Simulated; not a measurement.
## Random displacements in Al$_{2}$O$_{3}$

Computed with an electronic-structure code, DFT r2SCAN, scalar-relativistic, plane waves, PAW. Cutoff 500 eV, Γ-centred 6×6×6 k-points, Gaussian smearing of 0.05 eV. No spin polarisation. Energies are free energies at this smearing, counted from the undisturbed cell; pressure is positive in compression.

Zero of the scan (relaxed at this level):

```xyz
10
Lattice="2.3796 1.3738 4.3316 -2.3796 1.3738 4.3316 0.0000 -2.7477 4.3316" Properties=species:S:1:pos:R:3 pbc="T T T"
Al    0.0000    0.0000   11.0706
Al    0.0000    0.0000    8.4218
Al    0.0000    0.0000    1.9243
Al    0.0000    0.0000    4.5731
O    -0.9214   -1.3738    5.4145
O     1.6505   -0.1111    5.4145
O    -0.7291    1.4849    5.4145
O     0.9214    1.3738    7.5804
O    -1.6505    0.1111    7.5804
O     0.7291   -1.4849    7.5804
```

After a displacement of all atoms with no net shift and a strain of the cell, the run gives ΔE = 187.3 meV/atom; stress (xx, yy, zz, yz, xz, xy; compression positive) (15.28, 19.32, 23.12, -17.42, -13.31, 8.06) GPa; gap on the mesh 7.11 eV.

```
atom Fx (eV/Å) Fy Fz
 Al1     -0.133  -0.796   0.752
 Al2      0.568  -0.507  -2.205
 Al3     -1.414   0.258  -0.143
 Al4      1.747   0.974   1.672
  O5      0.271  -1.072   0.889
  O6      0.463  -0.110   1.215
  O7     -0.934  -0.883   1.335
  O8     -3.898  -1.194  -1.836
  O9      0.289  -0.025  -0.082
 O10      3.041   3.356  -1.596
```

(1) Which displacements (Å, in the unstrained cell) and strain were applied?

## Answers

(1)
```csv
atom,ux,uy,uz
Al1,0.02,0.04,0.02
Al2,-0.05,0.07,0.10
Al3,0.07,-0.01,-0.02
Al4,-0.07,-0.03,-0.07
O5,-0.04,0.01,-0.01
O6,-0.03,0.04,-0.06
O7,0.06,0.01,-0.04
O8,0.13,0.06,0.07
O9,0.00,-0.05,0.00
O10,-0.07,-0.13,-0.01
```
Strain (Voigt, engineering shear): (-0.0046, -0.0143, -0.0180, 0.0880, 0.0730, -0.0188).

Cost: 1 run of about 0.41 core-minutes, on AMD EPYC 9R45 (Zen 5) (shared hosts).